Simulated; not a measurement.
## Cs3CdBr5: what a change does to the field gradients

Base: a computed structure from the Materials Project (it need not be an observed phase) whose atoms were relaxed with PBE, the cell held.

```
Cs Cd Br
1.0
    -4.82907    4.82907    7.98558
     4.82907   -4.82907    7.98558
     4.82907    4.82907   -7.98558
Cs Cd Br
6 2 10
Direct
  0.15719 0.65719 0.81439
  0.84281 0.34281 0.18561
  0.65719 0.84281 0.50000
  0.34281 0.15719 0.50000
  0.75000 0.75000 0.00000
  0.25000 0.25000 0.00000
  0.25000 0.75000 0.50000
  0.75000 0.25000 0.50000
  0.80191 0.30191 0.80291
  0.49900 0.99900 0.19709
  0.30191 0.49900 0.50000
  0.99900 0.80191 0.50000
  0.19809 0.69809 0.19709
  0.50100 0.00100 0.80291
  0.69809 0.50100 0.50000
  0.00100 0.19809 0.50000
  0.00000 0.00000 0.00000
  0.50000 0.50000 0.00000
```

Atom numbers follow the list; atoms alike are taken as one site, whose name carries the number of the first.

All values are calculated (DFT, PBE, plane waves and PAW, scalar-relativistic, 420 eV cutoff, Γ-centred 4×4×4 k-points, Fermi–Dirac smearing 0.02 eV), not measured.

**Question.** Variant: atom 1 (Cs) moved by 0.05 Å along (0.000, 0.000, 0.050) Å. What happens to the gradients (10²¹ V/m²)?

**Answer.** 

```
site    atoms  V_zz base  η base  V_zz variant  η variant
 Cs1        1      -6.07    0.14         -6.06       0.14
 Cs2  2, 3, 4      -6.07    0.14         -6.07       0.14
 Cs5     5, 6      -2.18    0.00         -2.18       0.02
 Cd7        7      -1.90    0.00         -1.90       0.04
 Cd8        8      -1.90    0.00         -1.90       0.04
 Br9    9, 14       23.4    0.00          23.4       0.00
Br10       10       23.4    0.00          23.2       0.00
Br11   11, 12       23.4    0.00          23.3       0.00
Br13       13       23.4    0.00          23.5       0.00
Br15   15, 16       23.4    0.00          23.4       0.00
Br17   17, 18       0.56    0.00          0.56       0.01
```

The largest change of V_zz is on Br10, from 23.4 to 23.2. In per cent, |V_zz| changes by 0 on Cs, 0 on Cd, -1 to +1 on Br (all sites that start above 0.5). The number of symmetry-distinct sites goes from 5 to 13.

Without spin–orbit coupling (the program notes it for Cd and Cs) the gradients can shift by some per cent, and by up to a factor of two, as the program warns.

Of two timed runs behind this (inputs of 18 atoms), the shorter took 96 s of wall time and the longer 3.1 min, on 2 threads of Arm Neoverse V1. Launch command: `dft run input.yaml --threads 2 --pin off --max-ram 5120MiB --backend cpu --events-out ev --progress --plain --runs-dir out`. The hosts were shared with other jobs. The program was a development build.
